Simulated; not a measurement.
# Hf on a Zr site in ZrSiO4

Computed with a plane-wave PAW code (scalar-relativistic, PAW set soft_2): PBE, no spin polarisation, 420 eV cutoff, k-mesh 2×2×2.

The relaxed host crystal (Kohn–Sham gap 4.59 eV):

```cif
data_structure
_symmetry_space_group_name_H-M 'P 1'
_symmetry_Int_Tables_number 1
_cell_length_a 5.6005
_cell_length_b 5.6005
_cell_length_c 5.6005
_cell_angle_alpha 106.810
_cell_angle_beta 106.810
_cell_angle_gamma 114.937
_cell_volume 134.29
loop_
_atom_site_label
_atom_site_type_symbol
_atom_site_fract_x
_atom_site_fract_y
_atom_site_fract_z
_atom_site_occupancy
Zr1 Zr 0.00000 0.00000 0.00000 1
Zr2 Zr 0.75000 0.25000 0.50000 1
Si1 Si 0.50000 0.50000 0.00000 1
Si2 Si 0.25000 0.75000 0.50000 1
O1 O 0.13591 0.31967 0.81624 1
O2 O 0.06967 0.75343 0.68376 1
O3 O 0.06967 0.38591 0.31624 1
O4 O 0.50343 0.31967 0.18376 1
O5 O 0.68033 0.49657 0.81624 1
O6 O 0.61409 0.93033 0.68376 1
O7 O 0.24657 0.93033 0.31624 1
O8 O 0.68033 0.86409 0.18376 1
```

Supercell of 36 atoms, rows of the matrix [[1,0,1],[0,-1,-1],[1,2,0]] times the cell vectors; Hf on a Zr site at (0.000, 0.000, 0.000) in fractions of the cell above. Atoms are relaxed at the host's cell. The cell loses 1 of its 6 Zr, so this is a heavily doped crystal.

Q: How does the lattice relax around the defect, and where do the electrons go?

A: Distances from the Hf atom (Å), by shell of the perfect crystal:

```csv
shell,perfect crystal,"relaxed, charge 0"
4 O,2.15,2.15
4 O,2.28,2.28
2 Si,3.01,3.01
```

| charge | gap of the cell on the mesh (eV) | carriers |
| --- | --- | --- |
| 0 | 4.62 | none in the bands |

On this mesh the host's own supercell has a gap of 4.62 eV.

Formation energy of the neutral defect: -0.12 eV, taking atoms from and to the elements' standard states (no corrections for gases), so it belongs to those chemical potentials alone.

A negative value doesn't mean that the atoms enter by themselves: with the elements as reservoirs, compounds of them would form first.

Caveats: semilocal functionals make gaps too small, which shifts levels too; small supercell, so energies and levels can be off by tenths of an eV; the atoms kept the symmetry of the start, so a distorted state could lie lower.

Hafnium replaces zirconium almost without trace: both sets of Hf–O distances, 2.15 and 2.28 Å, and the nearest Hf–Si distance stay at their host values, and the gap remains 4.62 eV. Both metals belong to group 4 and enter the silicate formally as tetravalent d⁰ ions, so the exchange requires no compensating charge and leaves no carriers. Their similar size follows from the lanthanide contraction: the filled 4f shell screens the nuclear charge poorly and offsets the expansion expected from an additional shell. The empty Hf 5d states usually lie above the Zr 4d states in such oxides, which probably explains why no Hf-derived level appears below the conduction band.

The small formation energy suggests that Hf and Zr gain nearly the same energy on passing from metal to silicate. This fits the extensive natural solid solution between zircon and hafnon, but the miscibility itself isn't tested, since that would require the energy of mixing relative to the two silicates.

Cost: 4 of the runs behind this (inputs of 12 to 36 atoms) took 2.3 to 18 s of wall time each, on 8 threads of Arm Neoverse V1. Of these: PBE single point (36 atoms), 2.3 s; PBE relaxation (36 atoms), 9.8 s; PBE cell relaxation (12 atoms), 18 s. Launch command: `dft run input.yaml --threads 8 --pin off --max-ram 16384MiB --backend cpu --events-out ev --progress --plain --runs-dir out`. Each time covers all that its run computed. The machines were shared, and the program was a development build.
